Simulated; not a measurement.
# Calculated Cl-37 nuclear quadrupole resonance for AlH6ClO4

Cell: a Materials Project structure (computed, not necessarily an observed phase), taken as it stands.

```
Al H Cl O
1.0
     4.38664   -6.75317    0.00000
     4.38664    6.75317    0.00000
    -2.93157    0.00000    4.32376
Al H Cl O
2 12 2 8
Direct
  0.95000 0.05000 0.25000
  0.05000 0.95000 0.75000
  0.32361 0.17591 0.33355
  0.82409 0.67639 0.16645
  0.67639 0.82409 0.66645
  0.17591 0.32361 0.83355
  0.58798 0.88370 0.22871
  0.11631 0.41202 0.27129
  0.41202 0.11631 0.77129
  0.88370 0.58798 0.72871
  0.68544 0.12470 0.37124
  0.87530 0.31456 0.12876
  0.31456 0.87530 0.62876
  0.12470 0.68544 0.87124
  0.66237 0.33763 0.75000
  0.33763 0.66237 0.25000
  0.17736 0.10200 0.17879
  0.89801 0.82264 0.32121
  0.82264 0.89801 0.82121
  0.10200 0.17736 0.67879
  0.68425 0.00976 0.22936
  0.99024 0.31575 0.27064
  0.31575 0.99024 0.77064
  0.00976 0.68425 0.72936
```

Sites (sets of like atoms) are named by element and the number of their first atom in this list.

All values are calculated (DFT, PBE, plane waves and PAW, scalar-relativistic, 420 eV cutoff, Γ-centred 3×3×5 k-points, Fermi–Dirac smearing 0.02 eV), not measured.

Cl-37: I = 3/2, Q = -63.93 mb (year-2017 value). Static lattice, zero field.

Problem. At which frequencies do the Cl-37 NQR lines lie?

Solution. For I = 3/2 there is one line, ν = (|C_Q|/2)(1 + η²/3)^½.

| site | atoms | V_zz (10²¹ V/m²) | C_Q (MHz) | η | line frequencies (MHz) |
| --- | --- | --- | --- | --- | --- |
| Cl | 15, 16 | -2.55 | 3.94 | 0.77 | 2.16 |

Problem. And for 35Cl (I = 3/2, Q = -81.12 mb) on Cl?

Solution. C_Q scales with Q to 5.00 MHz, with lines at 2.74 MHz.

The run took 27 s of wall time (27 s of CPU time) and 0.57 GiB at its peak, on 1 thread of Arm Neoverse V1 (aarch64; 8 cores open to the job, memory cap 2.5 GiB, no GPU), a shared host with a load of 0.4 a core.
